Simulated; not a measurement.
# YCu: enthalpy against pressure

YCu, Pm-3m, a = 3.482 Å. The structure is a Materials Project entry; whether it is the stable form wasn't checked. The program: PBE, PAW, 420 eV, Γ-centred 12×12×12 mesh on 2 atoms, Gaussian smearing 0.10 eV; no spin polarisation. Cell and atoms are relaxed at each pressure, and no other structure is tried, so the rows at high pressure may lie past a change of phase. y is the enthalpy over the state at zero pressure; there V0 = 21.104 Å³/atom. The pressures are the targets, met within 0.03 GPa.

| P (GPa) | y (eV/atom) |
| --- | --- |
| -2.0 | -0.2673 |
| 0.0 | 0.0000 |
| 2.0 | 0.2597 |
| 5.0 | 0.6373 |
| 10.0 | 1.2397 |
| 20.0 | ? |
| 40.0 | 4.4166 |

Problem. Fit y = c1 P + c2 P² + c3 P³ to the other rows, say what c1 and c2 mean, and predict the missing value.

Solution. Least squares on the rows shown. y = 0.13161 P − 0.00084466 P² + 7.8714×10⁻⁶ P³. Since dH/dP = V, c1 is V0: 0.13161 eV/GPa × 160.2 = 21.084 Å³ against 21.104; c2 = −V0/(2B0) gives B0 = 78 GPa, where a Birch–Murnaghan fit to the volumes of the same runs (not shown) gives 70 GPa: a cubic over this range folds the higher terms into c2. Above P = −c2/(3 c3) = 36 GPa the cubic's slope, the volume, would rise with pressure, so the form fails there. At P = 20.0 the fit asked for gives 2.3573 eV/atom. The run gave 2.3704 eV/atom, so the fit is 0.0131 eV/atom too low, 0.28 % of the span of the series, against an rms of 0.0004 eV/atom on the fitted rows. With a term in P⁴ added, a fit to the same known rows predicts 2.3734 eV/atom, so most of the miss is curvature that the known rows already hold. Also, this row ran on the mesh 14×14×14, its neighbour on 12×12×12, which can shift it a little.

The mesh isn't the same in all rows (12×12×12, 14×14×14).

Run times: 7 of the runs behind this (inputs of 2 atoms) took 7.9 to 21 s of wall time each (median 13 s), on 1 to 2 threads of Arm Neoverse V1 (where recorded). Among them: PBE cell relaxation, 7.9 s on 2 threads. Some hosts were shared, and the program was a development build.
